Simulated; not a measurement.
# TiNi (Pm-3m): a series of runs

The runs below take TiNi through single point, with PBEsol.

Everything below comes from runs of the program. Logs are shortened: lines on timing, memory, paths and dates and some standing lists are left out, and cuts for length are marked.

**1. The crystal as given**

Symmetry: Pm-3m, No. 221, cubic system. Conventional cell: a = 2.988 Å, b = 2.988 Å, c = 2.988 Å, α = 90.00°, β = 90.00°, γ = 90.00°. Around Ni (site symmetry m-3m) lie 8 Ti at 2.59 Å. Ti (site symmetry m-3m) is surrounded by 8 Ni at 2.59 Å.

The cell comes from a database or a generator and needn't be the stable form of this composition.

**2. Single point, PBEsol, collinear spin, program default start**

input.yaml reads:

```yaml
crystal:
  lattice:
    - [2.98806613, 0.0, 0.0]
    - [0.0, 2.98806613, 0.0]
    - [0.0, 0.0, 2.98806613]
  atoms:
    - { symbol: Ni, position: [0.0, 0.0, 0.0] }
    - { symbol: Ti, position: [0.5, 0.5, 0.5] }
hamiltonian:
  xc: pbesol
  pseudopotentials: { kind: paw }
magnetization:
  spin_polarized: true
  initial_magnetization: 0.0
  spin_locking: { lock_magnetization: hard }
kpoints:
  mp_grid: { grid: [8, 8, 8] }
scf:
  occupations: { method: fermi_dirac, width: 0.05 }
  lower_state_search: "off"
output:
  forces: true
  stress: true
  eigenvalues: true
```

Potentials or basis: built-in PAW.

Started as:

```bash
> dft run input.yaml --threads 2 --pin off --max-ram 5632MiB --backend cpu --events-out ev --progress --plain --runs-dir out
```

The log of the run:

```text
Warning: output.stress: scf.convergence.dr2_threshold = 1e-7 eV (the SCF's general default) is looser than the 2e-10 eV advised for a printed stress (1e-10 eV for each atom of the cell: 2). What an SCF threshold leaves in a stress goes as its square root, and in the free energy as the threshold itself, and one threshold admits the most on a small cell: of the crystals measured, under no hybrid functional and no lock of the moments, on runs that ended without the residual-converged pass, on stresses that held no estimate of that error, the worst erred by over 100 MPa in a component at 1e-7 eV an atom and by under 5 at 1e-10. Set scf.convergence.dr2_threshold to 2e-10 eV or tighter. The threshold is an SCF's pass mark: one that does not reach it within its budget of iterations ends unconverged, or closes short of it on a stop that the run arms, and scf.convergence.dr2_threshold's page says what that costs each kind of run
Warning: RAYON_NUM_THREADS=2 ignored (pool sized by the plan → 2); use --threads N
Engine: dft, x86_64-unknown-linux-gnu
Pseudopotentials: kind: paw
Pseudopotential: Ni, paw, valence charge 18, recommended cutoff 420 eV (normal), Ni.paw
Pseudopotential: Ti, paw, valence charge 12, recommended cutoff 420 eV (normal), Ti.paw
Functional definition: PBEsol
  exchange = pbesol_x
  correlation = pbesol_c
Crystal: 2 atoms, lattice volume = 26.679 Å³
Basis set: ecut = 420 eV, 485 PW (Γ), exchange–correlation on 40×40×40 points (8 copies of the dense FFT grid, shifted against one another)
Bands: 19, of which v1, the nominal top of the filled ones, is band 15 counted from 1 (14 counted from 0)
Symmetry: 48 space group operations
Space group: Pm-3m (ITA 221), of the structure as read, at distance tolerance 3.0e-5 Å
k-points: 35 of 512
Non-local potential: Ni, projectors of the file, l = 0: 3, l = 1: 2, l = 2: 3, l = 3: 1
Non-local potential: Ti, projectors of the file, l = 0: 3, l = 1: 2, l = 2: 3, l = 3: 1
PAW form: soft (Blöchl's): semilocal exchange-correlation on the pseudo side does not see the compensation charge
PAW frozen core: Ni, regenerated for the run's functional, and the local potential with it (the file was generated under x = pbe(κ = 0.804, μ = 0.2195149727645171), c = pbe(β = 0.06672455060314922))
PAW frozen core: Ti, regenerated for the run's functional, and the local potential with it (the file was generated under x = pbe(κ = 0.804, μ = 0.2195149727645171), c = pbe(β = 0.06672455060314922))
PAW one-centre angular grid: Ni, 590 points (default); XC on 64 Gauss nodes
PAW one-centre angular grid: Ti, 590 points (default); XC on 64 Gauss nodes
Initial density: superposition of atomic densities (chi_scale 0.1, normalization cell, long waves kept (reshape's long-wave potential 0.00 eV rms))
Initial wavefunctions: pseudopotential atomic-orbital guess
Functional: x = pbesol(κ = 0.804, μ = 0.12345679012345678), c = pbesol(β = 0.046)
SCF iter   1: F=—  HF=-8279.898074 eV  |F-HF|=—  |Δ(HF+E_count)|=         —  Δρ=3.05e-2 (↑3.05e-2 ↓3.05e-2)  dr2=1.05e0  dr2_m=0.00e0  M=0.000 μB ∫|m|=0.000 μB  β_m=0.30  ethr=3.10e-3  ⟨swp⟩=3.4  Hψ=2544  notcnv=0
preconditioner: auto → none  [insulator: Δε(μ)=0.127 eV  Ē_g=4.468 eV  σ=0.050 eV  W_gap=0.53  n_scr=6 (ndim 8)  ℏωp=26.9 eV  f_vac=0.000  D(μ)=1.46/eV (n_scr^D=18)  ε∞_Penn≈37.2]
SCF iter   2: F=—  HF=-8279.612961 eV  |F-HF|=—  |Δ(HF+E_count)|=   2.85e-1  Δρ=1.45e-2 (↑1.45e-2 ↓1.45e-2)  dr2=1.71e-1  dr2_m=0.00e0  M=0.000 μB ∫|m|=0.000 μB  β_m=0.31  ethr=3.10e-3  ⟨swp⟩=2.9  Hψ=1406  notcnv=0
SCF iter   3: F=—  HF=-8279.720094 eV  |F-HF|=—  |Δ(HF+E_count)|=   1.07e-1  Δρ=4.15e-2 (↑4.15e-2 ↓4.15e-2)  dr2=1.55e0  dr2_m=0.00e0  M=0.000 μB ∫|m|=0.000 μB  β_m=0.20  ethr=5.69e-4  ⟨swp⟩=2.3  Hψ=1055  notcnv=0  recentre
SCF iter   4: F=—  HF=-8279.602748 eV  |F-HF|=—  |Δ(HF+E_count)|=   1.17e-1  Δρ=5.90e-3 (↑5.90e-3 ↓5.90e-3)  dr2=1.67e-2  dr2_m=0.00e0  M=0.000 μB ∫|m|=0.000 μB  β_m=0.60  ethr=5.69e-4  ⟨swp⟩=2.3  Hψ=1206  notcnv=0
SCF iter   5: F=—  HF=-8279.610693 eV  |F-HF|=—  |Δ(HF+E_count)|=   7.95e-3  Δρ=1.40e-3 (↑1.40e-3 ↓1.40e-3)  dr2=1.44e-3  dr2_m=0.00e0  M=0.000 μB ∫|m|=0.000 μB  β_m=0.62  ethr=5.58e-5  ⟨swp⟩=2.0  Hψ=1049  notcnv=0
SCF iter   6: F=—  HF=-8279.610671 eV  |F-HF|=—  |Δ(HF+E_count)|=   2.17e-5  Δρ=9.62e-4 (↑9.62e-4 ↓9.62e-4)  dr2=6.44e-4  dr2_m=0.00e0  M=0.000 μB ∫|m|=0.000 μB  β_m=0.71  ethr=4.81e-6  ⟨swp⟩=2.1  Hψ=1004  notcnv=0
SCF iter   7: F=—  HF=-8279.610656 eV  |F-HF|=—  |Δ(HF+E_count)|=   1.53e-5  Δρ=2.76e-4 (↑2.76e-4 ↓2.76e-4)  dr2=7.41e-5  dr2_m=0.00e0  M=0.000 μB ∫|m|=0.000 μB  β_m=0.75  ethr=2.15e-6  ⟨swp⟩=1.0  Hψ=665  notcnv=0
SCF iter   8: F=—  HF=-8279.610656 eV  |F-HF|=—  |Δ(HF+E_count)|=   3.29e-7  Δρ=3.29e-6 (↑3.29e-6 ↓3.29e-6)  dr2=9.94e-9  dr2_m=0.00e0  M=0.000 μB ∫|m|=0.000 μB  β_m=0.87  ethr=3.33e-10  ⟨swp⟩=4.2  Hψ=2867  notcnv=0
SCF iter   9: F=-8279.610656 eV  HF=-8279.610656 eV  |F-HF|=5.52e-9  |Δ(HF+E_count)|=  7.29e-10  Δρ=2.39e-6 (↑2.39e-6 ↓2.39e-6)  dr2=5.93e-9  dr2_m=0.00e0  M=0.000 μB ∫|m|=0.000 μB  ethr=3.31e-11  ⟨swp⟩=2.0  Hψ=1960  notcnv=0
SCF 1 converged in 9 iterations: F = -8279.610656 eV  dr2 = 5.93e-9
SCF converged after 9 iterations
Stability checked in part: among states of this total moment the steps that led to this state did not find it unstable. No probe was made; neither looks for a lower state of another moment (fixed_total_moment; see scf.lower_state_search)
Magnetization: 0.0000 μB (15.0000 up, 15.0000 down)
Absolute magnetization: 0.0000 μB (∫|ρ↑−ρ↓|)
Spin contamination: 0.0000 ħ² per cell (⟨S²⟩ above its minimum at these occupations)
Per-site moments (μB) at R_I (Å): [(0.0, 1.0674432354167402), (0.0, 1.0674432354167402)]
Free energy (F): -8279.610656 eV
Harris-Foulkes:  -8279.610656 eV  (|F-HF|=5.52e-9)
Internal energy: -8279.589890 eV  (E = F + TS)
E sigma→0 (E₀):  -8279.600273 eV
Entropy (-TS):   -0.020766 eV (-10.383 meV/atom)
Fermi energy:    16.272888 (↑ 16.272888, ↓ 16.272888) eV
--- Per-component energies (eV) ---
  E_band       = -448.068515
  E_kinetic    = 556.276405
  E_local      = -4569.912183  (includes V_loc(G=0)·N_el)
  E_nonlocal   = 642.822175
  E_hartree    = 1923.108011
  E_xc         = -182.201798
  E_vxc        = -232.189073  (∫ρ·V_xc dr)
  E_paw        = -2615.770887  (= ΣΔE_a)
  E_vpaw       = -691.286932  (= ΣTr[D̂ρ^β])
  E_aug_tail   = 0.000595  (compensation charges beyond the density's cutoff)
  E_ewald      = -4034.248881
  E_core_change = 0.336673  (= ΣΔE_core)
  E_smearing   = -0.020766  (= −TS)
  E_closure    = -0.000000  (closes the sum)
  Σ components = -8279.610656   (vs F -8279.610656, Δ=0.00e0)
--- Forces (eV/Å), atoms counted from 1 ---
  atom   1  Ni    -0.00000000     0.00000000     0.00000000
  atom   2  Ti     0.00000000    -0.00000000    -0.00000000
  max |Σ_I F_I| component: 1.56e-29 eV/Å
--- Stress (GPa, compression-positive) ---
       -2.816268       0.000000       0.000000
        0.000000      -2.816268       0.000000
        0.000000       0.000000      -2.816268
  P = ⅓ Tr σ = -2.8163 GPa (-28.163 kbar)
--- Band table (eV; the first three rows and the last of 70) ---
  k-point 0 ↑: bands = ["-86.8941", "-47.4250", "-47.4250", "-47.4250", "-40.5835", "-16.7915", "-16.7915", "-16.7915", "8.4618", "12.4190", "12.4190", "14.3474", "14.3474", "14.3474", "16.7853", "16.7853", "18.9436", "18.9436", "18.9436"]
  k-point 1 ↑: bands = ["-86.8940", "-47.4273", "-47.4248", "-47.4248", "-40.5786", "-16.8368", "-16.7882", "-16.7882", "8.7667", "12.5411", "12.5428", "14.3271", "14.3271", "14.3899", "16.6558", "16.8293", "18.5581", "18.5581", "18.8928"]
  k-point 2 ↑: bands = ["-86.8937", "-47.4329", "-47.4244", "-47.4244", "-40.5665", "-16.9449", "-16.7802", "-16.7802", "9.6328", "12.8029", "12.8848", "14.2842", "14.2842", "14.4966", "16.2971", "16.7905", "17.8051", "17.8051", "18.7657"]
  k-point 34 ↓: bands = ["-86.8918", "-47.4366", "-47.4366", "-47.4366", "-40.4920", "-17.0176", "-17.0176", "-17.0176", "13.5074", "13.5074", "13.5074", "14.1481", "14.1481", "14.1481", "15.0900", "15.0900", "19.4764", "19.4764", "22.4531"]
```

It took 0.79 s on 2 threads of Intel Xeon Platinum 8488C (Sapphire Rapids), shared host; peak memory 0.36 GiB.

What came out:

```yaml
Free_energy: -8279.6107 eV
Pressure: -2.8 GPa
Net_moment: 0.00 μB per cell
Absolute_moment: 0.00 μB per cell
```

Caveat: the total moment is fixed, so each spin has its own Fermi level; the PAW data sets come from PBE, with cores solved anew for the run's functional, which leaves a small shift of forces and pressure; the thresholds are loose for stress.

**3. Single point, PBEsol, collinear spin, ferromagnetic start**

Changes to input.yaml since step 2:

```diff
@@ -6,4 +6,4 @@
   atoms:
-    - { symbol: Ni, position: [0.0, 0.0, 0.0] }
-    - { symbol: Ti, position: [0.5, 0.5, 0.5] }
+    - { symbol: Ni, position: [0.0, 0.0, 0.0], spin: 0.25 }
+    - { symbol: Ti, position: [0.5, 0.5, 0.5], spin: 0.25 }
 hamiltonian:
@@ -13,3 +13,3 @@
   spin_polarized: true
-  initial_magnetization: 0.0
+  initial_magnetization: 0.5
   spin_locking: { lock_magnetization: hard }
```

Potentials or basis: built-in PAW.

Started as:

```bash
> dft run input.yaml --threads 2 --pin off --max-ram 5632MiB --backend cpu --events-out ev --progress --plain --runs-dir out
```

Run time: 1.2 s. Hardware: 2 threads of Intel Xeon Platinum 8488C (Sapphire Rapids), shared host; peak memory 0.36 GiB.

Results (log left out):

```
Free energy     : -8279.5891 eV
Pressure        : -2.7 GPa
Net moment      : 0.50 μB per cell
Absolute moment : 0.50 μB per cell
Site moments    : Ni +0.18; Ti +0.23 μB
```

Caveat: the total moment is fixed, so each spin has its own Fermi level; the PAW data sets come from PBE, with cores solved anew for the run's functional, which leaves a small shift of forces and pressure; the thresholds are loose for stress.
